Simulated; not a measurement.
# SrAl2S4 — ⁸⁷Sr NMR of the central transition

Cell: a Materials Project structure (computed, not necessarily an observed phase), taken as it stands.

Space group Cccm (No. 66); a = 5.9309, b = 10.5462, c = 10.5869 Å.

| site | Wyckoff | site symmetry | x | y | z |
| --- | --- | --- | --- | --- | --- |
| Sr | 4b | 222 | 0.5000 | 0.0000 | 0.7500 |
| Al | 8l | ..m | 0.5011 | 0.7394 | 0.5000 |
| S7 | 8l | ..m | 0.2659 | 0.9108 | 0.5000 |
| S11 | 8k | ..2 | 0.2500 | 0.7500 | 0.8389 |

One atom of each set is listed; the run and its k-mesh use a cell of 14 atoms with edges of 6.05, 6.05, 10.59 Å.

Method: Kohn–Sham DFT, PBE, plane waves and PAW, with spin–orbit coupling, 420 eV cutoff, Γ-centred 6×6×3 k-points, Fermi–Dirac smearing 0.02 eV.

⁸⁷Sr has I = 9/2 and Q = 305.0 mb (Pyykkö 2018); at 21.1 T its Larmor frequency is ν₀ = 39.1 MHz. Only the quadrupole interaction is simulated: positions count from each site's isotropic chemical shift, and shift anisotropy, dipolar and J coupling are left out.

**Question.** Simulate the second-order pattern (static powder, Gaussian broadening 9 kHz) of site Sr (8 S at 3.13–3.17 Å).

**Answer.** The calculation gives C_Q = 27.4 MHz and η = 0.32, so ν_Q = 1.14 MHz and the centre of gravity lies at -709 ppm (-27.7 kHz).

| offset (kHz) | height |
| --- | --- |
| -129.8 | 0 |
| -124.6 | 3 |
| -119.4 | 17 |
| -114.2 | 39 |
| -109.0 | 48 |
| -103.8 | 51 |
| -98.6 | 53 |
| -93.3 | 56 |
| -88.1 | 59 |
| -82.9 | 62 |
| -77.7 | 67 |
| -72.5 | 74 |
| -67.3 | 86 |
| -62.1 | 100 |
| -56.9 | 97 |
| -51.7 | 82 |
| -46.5 | 73 |
| -41.3 | 69 |
| -36.1 | 65 |
| -30.8 | 63 |
| -25.6 | 61 |
| -20.4 | 60 |
| -15.2 | 60 |
| -10.0 | 60 |
| -4.8 | 59 |
| 0.4 | 56 |
| 5.6 | 50 |
| 10.8 | 50 |
| 16.0 | 53 |
| 21.2 | 57 |
| 26.5 | 64 |
| 31.7 | 78 |
| 36.9 | 97 |
| 42.1 | 91 |
| 47.3 | 65 |
| 52.5 | 52 |
| 57.7 | 39 |
| 62.9 | 17 |
| 68.1 | 2 |
| 73.3 | 0 |

The largest force is 0.3 eV/Å, so the atoms aren't at the calculated equilibrium and relaxing them would move these values.

Hardware: 1 thread of Arm Neoverse V1 (aarch64; 8 cores open to the job, memory cap 2.5 GiB, no GPU), a shared host with a load of 0.3 a core. Wall time 7.4 min, CPU time 7.4 min, peak memory 1.8 GiB.
